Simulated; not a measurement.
# Ti2O (P-3m1): further runs

One crystal, Ti2O, is run at these levels: PBEsol, PBE; tasks: phonons.

All numbers are computed with an electronic-structure code; they aren't measurements. Logs are shortened: lines on timing, memory, paths and dates and some standing lists are left out, and cuts for length are marked.

### Step 1. The structure

The structure is trigonal, space group P-3m1 (No. 164). Conventional cell: a = 2.919 Å, b = 2.919 Å, c = 4.713 Å, α = 90.00°, β = 90.00°, γ = 120.00°. Ti (site symmetry 3m) has 3 O at 2.14 Å as nearest neighbours. Around O (site symmetry -3m) lie 6 Ti at 2.14 Å.

### Step 2. Phonons, PBEsol

File input.yaml:

```yaml
crystal:
  lattice:
    - [2.9194, 0.0, 0.0]
    - [-1.4597, 2.5282745638, 0.0]
    - [0.0, 0.0, 4.713]
  atoms:
    - { symbol: Ti, position: [0.3333333333, 0.6666666667, 0.72126] }
    - { symbol: Ti, position: [0.6666666667, 0.3333333333, 0.27874] }
    - { symbol: O, position: [0.0, 0.0, 0.0] }
hamiltonian:
  xc: pbesol
  pseudopotentials: { kind: paw }
kpoints:
  mp_grid: { grid: [7, 7, 5] }
scf:
  occupations: { method: fermi_dirac, width: 0.05 }
phonons:
  method: dfpt
```

Potentials or basis: built-in PAW.

The run is started by

```
$ dft run input.yaml --threads 2 --pin off --max-ram 5632MiB --backend cpu --events-out ev --progress --plain --runs-dir out
```

The program printed:

```text
Warning: RAYON_NUM_THREADS=2 ignored (pool sized by the plan → 2); use --threads N
Engine: dft, x86_64-unknown-linux-gnu
Pseudopotentials: kind: paw
Pseudopotential: Ti, paw, valence charge 12, recommended cutoff 420 eV (normal), Ti.paw
Pseudopotential: O, paw, valence charge 6, recommended cutoff 420 eV (normal), O.paw
Functional definition: PBEsol
  exchange = pbesol_x
  correlation = pbesol_c
Crystal: 3 atoms, lattice volume = 34.787 Å³
Basis set: ecut = 420 eV, 687 PW (Γ), exchange–correlation on 40×40×64 points (8 copies of the dense FFT grid, shifted against one another)
Bands: 19, of which v1, the nominal top of the filled ones, is band 15 counted from 1 (14 counted from 0)
Symmetry: 12 space group operations
k-points: 72 of 245 (irreducible under 2 space group operations, time reversal used)
Non-local potential: Ti, projectors of the file, l = 0: 3, l = 1: 2, l = 2: 3, l = 3: 1
Non-local potential: O, projectors of the file, l = 0: 2, l = 1: 2, l = 2: 1
PAW form: soft (Blöchl's): semilocal exchange-correlation on the pseudo side does not see the compensation charge
PAW frozen core: Ti, regenerated for the run's functional, and the local potential with it (the file was generated under x = pbe(κ = 0.804, μ = 0.2195149727645171), c = pbe(β = 0.06672455060314922))
PAW frozen core: O, regenerated for the run's functional, and the local potential with it (the file was generated under x = pbe(κ = 0.804, μ = 0.2195149727645171), c = pbe(β = 0.06672455060314922))
PAW one-centre angular grid: Ti, 590 points (default); XC on 64 Gauss nodes
PAW one-centre angular grid: O, 110 points (default); XC on 64 Gauss nodes
Initial density: superposition of atomic densities (neutral atoms: chi_scale 0, normalization atom), corrected by the library's trained network
Initial wavefunctions: pseudopotential atomic-orbital guess
Functional: x = pbesol(κ = 0.804, μ = 0.12345679012345678), c = pbesol(β = 0.046)
SCF iter   1: F=—  HF=-5511.739155 eV  |F-HF|=—  |Δ(HF+E_count)|=         —  Δρ=1.37e-2  dr2=6.62e-2  ethr=1.77e-3  ⟨swp⟩=4.2  Hψ=5101  notcnv=0
preconditioner: auto → none  [metal: Δε(μ)=0.046 eV  Ē_g=8.087 eV  σ=0.050 eV  W_gap=0.22  n_scr=8 (ndim 8)  ℏωp=23.6 eV  f_vac=0.000  D(μ)=1.19/eV (n_scr^D=8)  sad-step TF]
SCF iter   2: F=—  HF=-5511.727354 eV  |F-HF|=—  |Δ(HF+E_count)|=   1.18e-2  Δρ=6.48e-3  dr2=2.13e-2  ethr=2.21e-4  ⟨swp⟩=2.0  Hψ=2204  notcnv=0
SCF iter   3: F=—  HF=-5511.722741 eV  |F-HF|=—  |Δ(HF+E_count)|=   4.61e-3  Δρ=1.48e-3  dr2=1.28e-3  ethr=7.11e-5  ⟨swp⟩=2.0  Hψ=2083  notcnv=0
SCF iter   4: F=—  HF=-5511.722421 eV  |F-HF|=—  |Δ(HF+E_count)|=   3.20e-4  Δρ=4.16e-4  dr2=5.04e-5  ethr=4.28e-6  ⟨swp⟩=2.0  Hψ=2144  notcnv=0
SCF iter   5: F=—  HF=-5511.722414 eV  |F-HF|=—  |Δ(HF+E_count)|=   6.88e-6  Δρ=1.35e-4  dr2=5.35e-6  ethr=1.68e-7  ⟨swp⟩=2.0  Hψ=2121  notcnv=0
SCF iter   6: F=—  HF=-5511.722412 eV  |F-HF|=—  |Δ(HF+E_count)|=   2.19e-6  Δρ=2.92e-5  dr2=8.46e-8  ethr=1.78e-8  ⟨swp⟩=3.0  Hψ=2435  notcnv=0
SCF iter   7: F=—  HF=-5511.722413 eV  |F-HF|=—  |Δ(HF+E_count)|=   7.24e-7  Δρ=5.36e-6  dr2=4.54e-9  ethr=2.82e-10  ⟨swp⟩=2.4  Hψ=1974  notcnv=0
SCF iter   8: F=—  HF=-5511.722413 eV  |F-HF|=—  |Δ(HF+E_count)|=   4.26e-9  Δρ=4.39e-7  dr2=2.22e-11  ethr=1.51e-11  ⟨swp⟩=2.7  Hψ=2227  notcnv=0
SCF iter   9: F=-5511.722413 eV  HF=-5511.722413 eV  |F-HF|=9.09e-13  |Δ(HF+E_count)|=  9.09e-12  Δρ=7.75e-8  dr2=1.14e-12  ethr=1.00e-12  ⟨swp⟩=4.8  Hψ=5085  notcnv=0
SCF 1 converged in 9 iterations: F = -5511.722413 eV  dr2 = 1.14e-12
DFPT response loops at Γ: preconditioner auto → Kerker (q_TF=auto, 2.662 Å⁻¹) (partly filled bands, converged f_vac=0.000); β = 1.00, the filter's whole step (`scf.mixing.beta` (0.50) is not read by the response loops under this deck's `scf.mixing.preconditioner`; to damp them name `kerker` or `kerker_dos`, under which they read `scf.mixing.beta`, and type it under 1.00, their step now; both keys bind the ground state too); Broyden in place of MSR1
SCF converged after 9 iterations
Free energy (F): -5511.722413 eV
Harris-Foulkes:  -5511.722413 eV  (|F-HF|=9.09e-13)
Internal energy: -5511.712625 eV  (E = F + TS)
E sigma→0 (E₀):  -5511.717519 eV
Entropy (-TS):   -0.009788 eV (-3.263 meV/atom)
Fermi energy:    16.083018 eV
--- Per-component energies (eV) ---
  E_band       = -237.017609
  E_kinetic    = 725.291750
  E_local      = -1665.448438  (includes V_loc(G=0)·N_el)
  E_nonlocal   = 65.843859
  E_hartree    = 677.068412
  E_xc         = -269.138030
  E_vxc        = -340.440678  (∫ρ·V_xc dr)
  E_paw        = -2197.291615  (= ΣΔE_a)
  E_vpaw       = -376.403562  (= ΣTr[D̂ρ^β])
  E_aug_tail   = 0.002618  (compensation charges beyond the density's cutoff)
  E_ewald      = -2848.355238
  E_core_change = 0.314057  (= ΣΔE_core)
  E_smearing   = -0.009788  (= −TS)
  E_closure    = 0.000000  (closes the sum)
  Σ components = -5511.722413   (vs F -5511.722413, Δ=0.00e0)
--- Band table (eV; the first three rows and the last of 72) ---
  k-point 0: bands = ["-40.8949", "-40.7090", "-17.7540", "-16.9551", "-16.9551", "-16.8464", "-16.8276", "-16.8276", "-4.9986", "8.3502", "10.2193", "10.2193", "12.2684", "15.5628", "16.3477", "16.4379", "16.4379", "16.9320", "16.9320"]
  k-point 1: bands = ["-40.8847", "-40.7195", "-17.6797", "-16.9506", "-16.9506", "-16.9307", "-16.8321", "-16.8321", "-4.9710", "8.1660", "10.1859", "10.1859", "12.7236", "15.1733", "16.3506", "16.3506", "16.7900", "17.0025", "17.0025"]
  k-point 2: bands = ["-40.8647", "-40.7401", "-17.4990", "-17.1276", "-16.9425", "-16.9425", "-16.8402", "-16.8402", "-4.9262", "7.9084", "10.1332", "10.1332", "13.6629", "14.6126", "16.1141", "16.1141", "17.3184", "17.7301", "17.7301"]
  k-point 71: bands = ["-40.7665", "-40.6888", "-17.5298", "-17.4495", "-17.1996", "-17.1106", "-16.9601", "-16.9304", "-4.5495", "8.1749", "9.0208", "9.5278", "13.7900", "14.5150", "15.1342", "16.6413", "17.4049", "17.7801", "18.4108"]
--- Phonons (Γ-DFPT): 4 representative perturbations + reference, on 72 of 245 k-points (Σ response iterations 12) ---
  k mesh reduced under 2 symmetry operations, with k and −k counted as one. Each operation leaves every solved perturbation unchanged. A smaller set is not used because it would not reduce the number of displacements times k-points to solve
  ASR residual: 4.791e-4 → 0.000e0 eV/Å²; symmetrization residual: 1.427e-5 eV/Å²
  ASR residual per site (eV/Å²): 4.79e-4 4.79e-4 8.22e-5
  Γ frequencies (cm⁻¹): 0.00 0.00 0.00 166.84 166.84 351.40 393.78 393.78 500.24
  non-analytic LO–TO correction: not included (Born effective charges unavailable; polar crystals: no LO–TO splitting at Γ)
```

Wall time 38 s (2 threads of Intel Xeon at 2.50GHz (Skylake/Cascade Lake), shared host); peak memory 0.51 GiB.

Results:

| Property | Result |
| --- | --- |
| Free energy | -5511.7224 eV |
| Band gap on the k mesh | none (metal or under the smearing width) |
| Highest phonon frequency at Γ | 500 cm⁻¹ |

Levels at points of the mesh, in eV from the Fermi level:
```
           k point  band 13  band 14  band 15  band 16  band 17  band 18
(0.00, 0.00, 0.00)    -3.81    -0.52     0.26     0.35     0.35     0.85
```

Phonon frequencies in cm⁻¹ (negative: imaginary):
| q point | frequencies |
| --- | --- |
| (0.000, 0.000, 0.000) | 0 0 0 167 167 351 394 394 500 |

Caveat: semilocal functionals often make such compounds metallic where correlation or magnetic order opens a gap, which also shifts bond lengths; the PAW data sets come from PBE, with cores solved anew for the run's functional, which leaves a small shift of forces and pressure.

### Step 3. Phonons, PBE

Edit input.yaml of step 2 so:

```diff
@@ -10,3 +10,3 @@
 hamiltonian:
-  xc: pbesol
+  xc: pbe
   pseudopotentials: { kind: paw }
```

Potentials or basis: built-in PAW.

The run is started by

```
$ dft run input.yaml --threads 2 --pin off --max-ram 5632MiB --backend cpu --events-out ev --progress --plain --runs-dir out
```

The program printed:

```text
Warning: RAYON_NUM_THREADS=2 ignored (pool sized by the plan → 2); use --threads N
[... 4 set-up lines as earlier in the session ...]
Functional definition: PBE
  parameter kappa = 0.804
  parameter beta = 0.06672455060314922
  exchange = pbe_x(kappa = kappa, mu = beta*pi^2/3)
  correlation = pbe_c(beta = beta)
Crystal: 3 atoms, lattice volume = 34.787 Å³
Basis set: ecut = 420 eV, 687 PW (Γ), exchange–correlation on 40×40×64 points (8 copies of the dense FFT grid, shifted against one another)
Bands: 19, of which v1, the nominal top of the filled ones, is band 15 counted from 1 (14 counted from 0)
[... 1 set-up line as earlier in the session ...]
k-points: 72 of 245 (irreducible under 2 space group operations, time reversal used)
[... 7 set-up lines as earlier in the session ...]
Functional: x = pbe(κ = 0.804, μ = 0.2195149727645171), c = pbe(β = 0.06672455060314922)
SCF iter   1: F=—  HF=-5569.576275 eV  |F-HF|=—  |Δ(HF+E_count)|=         —  Δρ=7.53e-3  dr2=2.32e-2  ethr=1.77e-3  ⟨swp⟩=4.2  Hψ=5091  notcnv=0
preconditioner: auto → none  [metal: Δε(μ)=0.052 eV  Ē_g=8.125 eV  σ=0.050 eV  W_gap=0.25  n_scr=8 (ndim 8)  ℏωp=23.6 eV  f_vac=0.000  D(μ)=1.20/eV (n_scr^D=8)  sad-step TF]
SCF iter   2: F=—  HF=-5569.574085 eV  |F-HF|=—  |Δ(HF+E_count)|=   2.19e-3  Δρ=4.61e-3  dr2=1.22e-2  ethr=7.75e-5  ⟨swp⟩=1.1  Hψ=1952  notcnv=0
SCF iter   3: F=—  HF=-5569.572219 eV  |F-HF|=—  |Δ(HF+E_count)|=   1.87e-3  Δρ=2.37e-3  dr2=3.18e-3  ethr=4.07e-5  ⟨swp⟩=2.0  Hψ=2382  notcnv=0
SCF iter   4: F=—  HF=-5569.571473 eV  |F-HF|=—  |Δ(HF+E_count)|=   7.45e-4  Δρ=4.08e-4  dr2=8.97e-5  ethr=1.06e-5  ⟨swp⟩=2.0  Hψ=2043  notcnv=0
SCF iter   5: F=—  HF=-5569.571455 eV  |F-HF|=—  |Δ(HF+E_count)|=   1.85e-5  Δρ=1.01e-4  dr2=1.88e-6  ethr=2.99e-7  ⟨swp⟩=2.0  Hψ=2073  notcnv=0
SCF iter   6: F=—  HF=-5569.571454 eV  |F-HF|=—  |Δ(HF+E_count)|=   1.39e-6  Δρ=3.15e-5  dr2=2.08e-7  ethr=6.28e-9  ⟨swp⟩=2.6  Hψ=2279  notcnv=0
SCF iter   7: F=—  HF=-5569.571453 eV  |F-HF|=—  |Δ(HF+E_count)|=   1.47e-8  Δρ=4.00e-6  dr2=1.87e-9  ethr=6.93e-10  ⟨swp⟩=2.0  Hψ=2145  notcnv=0
SCF iter   8: F=—  HF=-5569.571453 eV  |F-HF|=—  |Δ(HF+E_count)|=   1.60e-9  Δρ=5.33e-7  dr2=5.58e-11  ethr=6.22e-12  ⟨swp⟩=2.2  Hψ=2025  notcnv=0
SCF iter   9: F=-5569.571453 eV  HF=-5569.571453 eV  |F-HF|=1.82e-12  |Δ(HF+E_count)|=  2.36e-11  Δρ=1.02e-7  dr2=1.51e-12  ethr=1.00e-12  ⟨swp⟩=5.0  Hψ=5203  notcnv=0
SCF 1 converged in 9 iterations: F = -5569.571453 eV  dr2 = 1.51e-12
DFPT response loops at Γ: preconditioner auto → Kerker (q_TF=auto, 2.662 Å⁻¹) (partly filled bands, converged f_vac=0.000); β = 1.00, the filter's whole step (`scf.mixing.beta` (0.50) is not read by the response loops under this deck's `scf.mixing.preconditioner`; to damp them name `kerker` or `kerker_dos`, under which they read `scf.mixing.beta`, and type it under 1.00, their step now; both keys bind the ground state too); Broyden in place of MSR1
SCF converged after 9 iterations
Free energy (F): -5569.571453 eV
Harris-Foulkes:  -5569.571453 eV  (|F-HF|=1.82e-12)
Internal energy: -5569.561694 eV  (E = F + TS)
E sigma→0 (E₀):  -5569.566574 eV
Entropy (-TS):   -0.009759 eV (-3.253 meV/atom)
Fermi energy:    16.236659 eV
--- Per-component energies (eV) ---
  E_band       = -235.521283
  E_kinetic    = 726.913829
  E_local      = -1666.279551  (includes V_loc(G=0)·N_el)
  E_nonlocal   = 63.120245
  E_hartree    = 680.237338
  E_xc         = -271.738291
  E_vxc        = -342.242347  (∫ρ·V_xc dr)
  E_paw        = -2253.462669  (= ΣΔE_a)
  E_vpaw       = -377.510755  (= ΣTr[D̂ρ^β])
  E_aug_tail   = 0.002643  (compensation charges beyond the density's cutoff)
  E_ewald      = -2848.355238
  E_smearing   = -0.009759  (= −TS)
  E_closure    = 0.000000  (closes the sum)
  Σ components = -5569.571453   (vs F -5569.571453, Δ=0.00e0)
--- Band table (eV; the first three rows and the last of 72) ---
  k-point 0: bands = ["-40.9976", "-40.8155", "-17.7432", "-16.9597", "-16.9597", "-16.8526", "-16.8341", "-16.8341", "-4.9510", "8.5271", "10.3683", "10.3683", "12.4038", "15.6853", "16.5088", "16.5853", "16.5853", "17.0689", "17.0689"]
  k-point 1: bands = ["-40.9877", "-40.8257", "-17.6706", "-16.9553", "-16.9553", "-16.9348", "-16.8385", "-16.8385", "-4.9244", "8.3423", "10.3354", "10.3354", "12.8598", "15.3067", "16.4985", "16.4985", "16.9352", "17.1480", "17.1480"]
  k-point 2: bands = ["-40.9683", "-40.8456", "-17.4947", "-17.1263", "-16.9475", "-16.9475", "-16.8464", "-16.8464", "-4.8813", "8.0846", "10.2834", "10.2834", "13.8026", "14.7422", "16.2667", "16.2667", "17.4494", "17.8639", "17.8639"]
  k-point 71: bands = ["-40.8720", "-40.7959", "-17.5229", "-17.4460", "-17.1994", "-17.1111", "-16.9638", "-16.9350", "-4.5113", "8.3520", "9.1897", "9.6887", "13.9356", "14.6529", "15.2726", "16.7901", "17.5423", "17.9175", "18.5351"]
--- Phonons (Γ-DFPT): 4 representative perturbations + reference, on 72 of 245 k-points (Σ response iterations 12) ---
  k mesh reduced under 2 symmetry operations, with k and −k counted as one. Each operation leaves every solved perturbation unchanged. A smaller set is not used because it would not reduce the number of displacements times k-points to solve
  ASR residual: 5.282e-4 → 0.000e0 eV/Å²; symmetrization residual: 1.185e-5 eV/Å²
  ASR residual per site (eV/Å²): 5.28e-4 5.28e-4 1.24e-4
  Γ frequencies (cm⁻¹): 0.00 0.00 0.00 172.18 172.18 360.40 400.65 400.65 509.41
  non-analytic LO–TO correction: not included (Born effective charges unavailable; polar crystals: no LO–TO splitting at Γ)
```

Wall time 38 s (2 threads of Intel Xeon at 2.50GHz (Skylake/Cascade Lake), shared host); peak memory 0.51 GiB.

Results:

```yaml
Free_energy: -5569.5715 eV
Band_gap_on_the_k_mesh: none (metal or under the smearing width)
Highest_phonon_frequency_at_Γ: 509 cm⁻¹
```

Phonon frequencies in cm⁻¹ (negative: imaginary):
```csv
q point,frequencies
"(0.000, 0.000, 0.000)",0 0 0 172 172 360 401 401 509
```

Caveat: semilocal functionals often make such compounds metallic where correlation or magnetic order opens a gap, which also shifts bond lengths.
